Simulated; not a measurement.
The system is EuTiO3.

```
CELL_PARAMETERS angstrom
3.90500 0.00000 0.00000
0.00000 3.90500 0.00000
0.00000 0.00000 3.90500
ATOMIC_POSITIONS crystal
Eu 0.00000 0.00000 0.00000
Ti 0.50000 0.50000 0.50000
O 0.50000 0.00000 0.50000
O 0.00000 0.50000 0.50000
O 0.50000 0.50000 0.00000
```

Base run:

```yaml
Program: an electronic-structure code
Functional: PBEsol
Potentials_or_basis: all-electron LAPW, scalar-relativistic
Cutoff: 377 eV (chosen from the basis error)
Basis_error_allowed: 0.002 eV/atom
k_mesh: 7 × 7 × 7
Occupations: fermi-dirac, width 0.05 eV
Spin: collinear spin, ferromagnetic start
Starting_moments: "[7.0, 1.0, 0.0, 0.0, 0.0] μB"
```

Its results: pressure -3.9 GPa; net moment 6.86 μB per cell; site moments Eu +6.63; Ti +0.08; O -0.02 μB.

Problem. The run is repeated on the same cell with these changes: functional from PBEsol to LDA. What comes out?

Solution. Pressure -9.4 GPa; net moment 6.85 μB per cell; site moments Eu +6.62; Ti +0.08; O -0.01 μB.

LDA binds more tightly than PBEsol, so the same cell stands under less pressure.

Caveats: an open f shell can end in a state above the lowest; a cell with one magnetic atom can't hold antiferromagnetic order, which such compounds often take.

Wall-clock times with 5 atoms in the input: LDA band structure, 97 s; PBEsol band structure, 1.7 min. They ran on 4 threads of Intel Xeon at 2.5 GHz (Skylake/Cascade Lake). Each time covers all that its run computed. The hosts were shared, so the times are rough. The program was a development build.
